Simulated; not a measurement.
**AlAu2: straining the crystal, biaxial strain in the a-b plane**

One table from this session's results is given with a row withheld; the runs are named, their logs left out.

Program: an electronic-structure code. Level of theory: DFT PBE, scalar-relativistic, plane waves, PAW. These are calculated values, not measurements.

## The system as given

Symmetry: I4/mmm, No. 139, tetragonal system. Conventional cell: a = 3.343 Å, b = 3.343 Å, c = 8.798 Å, α = 90.00°, β = 90.00°, γ = 90.00°. Al (site symmetry 4/mmm) is surrounded by 10 Au at 2.73 to 3.02 Å. Around Au (site symmetry 4mm) lie 5 Al at 2.73 to 3.02 Å and 5 Au at 2.75 to 2.88 Å.

As a file:

```xyz
3
Lattice="-1.6715 1.6715 4.3991 1.6715 -1.6715 4.3991 1.6715 1.6715 -4.3991" Properties=species:S:1:pos:R:3 pbc="T T T"
Al    0.0000    0.0000    0.0000
Au    0.0000    0.0000    5.7740
Au    0.0000    0.0000    3.0242
```

Source of the structure: the Materials Project (structure only).

The first run:

(A quick probe on a coarse mesh, which set the mesh and smearing, is not shown.)

The input, input.yaml:

```yaml
crystal:
  lattice:
    - [-1.671514475, 1.671514475, 4.39907524]
    - [1.671514475, -1.671514475, 4.39907524]
    - [1.671514475, 1.671514475, -4.39907524]
  atoms:
    - { symbol: Al, position: [0.0, 0.0, 0.0] }
    - { symbol: Au, position: [0.6562728, 0.6562728, 0.0] }
    - { symbol: Au, position: [0.3437272, 0.3437272, 0.0] }
basis:
  ecutwfc: 420
kpoints:
  mp_grid: { grid: [18, 18, 18] }
hamiltonian:
  xc: pbe
scf:
  occupations: { method: gaussian, width: 0.1 }
output:
  forces: true
  stress: true
  eigenvalues: true
relax:
  adjacent_minimum: "off"
  f_tol: 0.005
  max_steps: 80
  cell: { stress_tol: 0.05 }
```

Started as:

```console
$ dft run input.yaml --threads 1 --pin off --max-ram 1331MiB --backend cpu --events-out ev --progress --plain --runs-dir out
```

Steps of the session up to this table: Relaxing cell and atoms; The unstrained reference; At -1.5 %; Strain +1.5 %; Strain -3.0 %; At +3.0 %; At -4.5 %; At +4.5 %.

One table of the session follows, with a row left open; its other results are not shown here.

It belongs to the step «Energy and stress against strain (a metal throughout)». Lengths are those of the vectors of the cell that was run; stresses in GPa:

| strain (%) | ΔE (meV/atom) | a (Å) | b (Å) | c (Å) |
| --- | --- | --- | --- | --- |
| -4.5 | 21.2 | 3.217 | 3.217 | 9.606 |
| -3.0 | 11.3 | 3.268 | 3.268 | 9.288 |
| -1.5 | 2.2 | 3.318 | 3.318 | 9.082 |
| +0.0 | 0.0 | 3.369 | 3.369 | 8.906 |
| +1.5 | ? | ? | ? | ? |
| +3.0 | 6.9 | 3.470 | 3.470 | 8.548 |
| +4.5 | 14.0 | 3.521 | 3.521 | 8.393 |

**Question.** Estimate the row for strain (%) = +1.5.

Worked estimate for «ΔE (meV/atom)». A straight line through the neighbours (0.0, 0.0) and (3.0, 6.9) gives 0.0 + (6.9 − 0.0) × (1.5 − 0.0) / (3.0 − 0.0) = 3.5; a parabola fitted to 4 rows on both sides gives 1.9.

The run gave: ΔE (meV/atom): 2.1; a (Å): 3.420; b (Å): 3.420; c (Å): 8.727. In «ΔE (meV/atom)» the line misses by +1.4 and the parabola by -0.2.

ΔE is over the unstrained cell. Stress in GPa, positive in compression, on the Cartesian axes of the input. 

Wall time of the runs with 3 to 6 atoms in the input: PBE single point (2 runs), 3.8 to 14 s each; PBE cell relaxation (7 runs), 51 s to 3 min each. They ran on one thread (processor not recorded). Each time covers all that its run computed. The program was a development build.
